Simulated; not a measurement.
# HfIr3: properties at the relaxed cell

One table from this session's results is given with a row withheld; the runs are named, their logs left out.

Method: DFT PBEsol, scalar-relativistic, plane waves, PAW.

1 further run of the same task is left out (set aside as unsound or not needed).

## The system as given

The structure is cubic, space group Pm-3m (No. 221). Conventional cell: a = 3.924 Å, b = 3.924 Å, c = 3.924 Å, α = 90.00°, β = 90.00°, γ = 90.00°. Around Hf (site symmetry m-3m) lie 12 Ir at 2.77 Å. Ir (site symmetry 4/mmm) has 4 Hf at 2.77 Å and 8 Ir at 2.77 Å in its first shell of neighbours.

Coordinates:

```cif
data_structure
_symmetry_space_group_name_H-M 'Pm-3m'
_symmetry_Int_Tables_number 221
_cell_length_a 3.9237
_cell_length_b 3.9237
_cell_length_c 3.9237
_cell_angle_alpha 90.000
_cell_angle_beta 90.000
_cell_angle_gamma 90.000
_cell_volume 60.41
loop_
_atom_site_label
_atom_site_type_symbol
_atom_site_symmetry_multiplicity
_atom_site_Wyckoff_symbol
_atom_site_fract_x
_atom_site_fract_y
_atom_site_fract_z
_atom_site_occupancy
Hf1 Hf 1 a 0.00000 0.00000 0.00000 1
Ir1 Ir 3 c 0.00000 0.50000 0.50000 1
```

This cell was relaxed beforehand with the same method: volume 15.10 Å³/atom, gap on the mesh none (metal).

Set-up of the first run:

input.yaml reads:

```yaml
crystal:
  lattice:
    - [3.9236770851, 0.0, 0.0]
    - [0.0, 3.9236770851, 0.0]
    - [0.0, 0.0, 3.9236770851]
  atoms:
    - { symbol: Hf, position: [0.0, 0.0, 0.0] }
    - { symbol: Ir, position: [0.0, 0.5, 0.5] }
    - { symbol: Ir, position: [0.5, 0.0, 0.5] }
    - { symbol: Ir, position: [0.5, 0.5, 0.0] }
basis:
  ecutwfc: 420
kpoints:
  mp_grid: { grid: [12, 12, 12] }
  band_path:
    path:
      - [[0.0, 0.0, 0.0], [0.0, 0.5, 0.0], [0.5, 0.5, 0.0], [0.0, 0.0, 0.0], [0.5, 0.5, 0.5], [0.0, 0.5, 0.0]]
      - [[0.5, 0.5, 0.5], [0.5, 0.5, 0.0]]
    npoints: 14
hamiltonian:
  xc: pbesol
scf:
  occupations: { method: gaussian, width: 0.1 }
  n_extra_bands: 10
output:
  forces: true
  stress: true
  eigenvalues: true
  populations: true
  dos: { projected: true, de: 0.02, nscf_kmesh: { grid: [18, 18, 18] } }
  bader: true
  write_density: true
  write_potential: true
  elf: true
  volumetric_format: npy
```

The run is started by

```console
dft run input.yaml --threads 1 --pin off --max-ram 2560MiB --backend cpu --events-out ev --progress --plain --runs-dir out
```

Among the steps run: Static run: bands, density of states and charges; Back to the database's cell; The cell scaled to 0.97 of its volume; The cell scaled to 1.03 of its volume; Volume × 0.94; Point at V/V0 = 1.06; Volume × 0.91; The cell scaled to 1.10 of its volume; Point at V/V0 = 0.88.

One of the session's tables, all rows but one given; the rest of the session is left out.

It belongs to the step «Equation of state». 

| volume (Å³/atom) | energy above the lowest point (meV/atom) | pressure (GPa) |
| --- | --- | --- |
| 13.289 | 264.6 | 52.80 |
| 13.742 | ? | ? |
| 14.195 | 58.4 | 21.92 |
| 14.648 | 13.7 | 10.02 |
| 15.101 | 0.0 | 0.00 |
| 15.555 | 12.3 | -8.44 |
| 16.008 | 46.6 | -15.54 |
| 16.612 | 120.4 | -23.26 |

**Question.** Estimate the row for volume (Å³/atom) = 13.742.

Worked estimate for «energy above the lowest point (meV/atom)». A straight line through the neighbours (13.289, 264.6) and (14.195, 58.4) gives 264.6 + (58.4 − 264.6) × (13.742 − 13.289) / (14.195 − 13.289) = 161.5; a parabola fitted to 3 rows on both sides gives 142.0.

**Answer.** energy above the lowest point (meV/atom): 139.7; pressure (GPa): 36.04. In «energy above the lowest point (meV/atom)» the line misses by +21.8 and the parabola by +2.3.

Wall times with 4 atoms in the input, where recorded: PBEsol single point (9 runs), 9.2 to 55 s each; PBEsol cell relaxation, 50 s. They ran on one thread of Arm Neoverse V1 or Arm Neoverse V2. The times give a sense of scale, and aren't a controlled comparison. The hosts were shared with other jobs. The program was a development build.
